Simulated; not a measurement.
HgF2:

```xyz
3
Lattice="0.0000 2.7700 2.7700 2.7700 0.0000 2.7700 2.7700 2.7700 0.0000" Properties=species:S:1:pos:R:3 pbc="T T T"
Hg    0.0000    0.0000    0.0000
F     4.1550    4.1550    4.1550
F     1.3850    1.3850    1.3850
```

Program: an electronic-structure code. Alike in all runs: task band structure; potentials or basis built-in PAW; no spin polarisation; cell as given.

**Question.** Order these runs on this cell by their band gap on the k mesh, lowest first.
A. level HSE06; k mesh 6 × 6 × 6; cutoff (eV) 420; smearing fixed; level hse06; run kind scf
B. level r2SCAN; k mesh 8 × 8 × 8; cutoff (eV) 500; smearing fixed; level r2scan; run kind scf
C. level PBE0; k mesh 6 × 6 × 6; cutoff (eV) 420; smearing fixed; level pbe0; run kind scf
D. level PBEsol; k mesh 8 × 8 × 8; cutoff (eV) 420; smearing fermi-dirac 0.05 eV; points for each segment of the path 14

**Answer.** D (0.80 eV), B (1.50 eV), A (2.90 eV), C (3.64 eV).

Caveats: spin-orbit coupling is left out, which moves the levels of the heavy elements.

A k mesh can miss the band edges.

Not every run made on this cell is shown here.

Timing: 4 timed runs behind this (inputs of 3 atoms) took 1.6 to 34 s of wall time each, on 2 threads of AMD EPYC 7R13 (Zen 3) or Arm Neoverse N1, plus one NVIDIA H100 GPU for 2 of the runs. The hosts were shared with other jobs. The program was a development build.
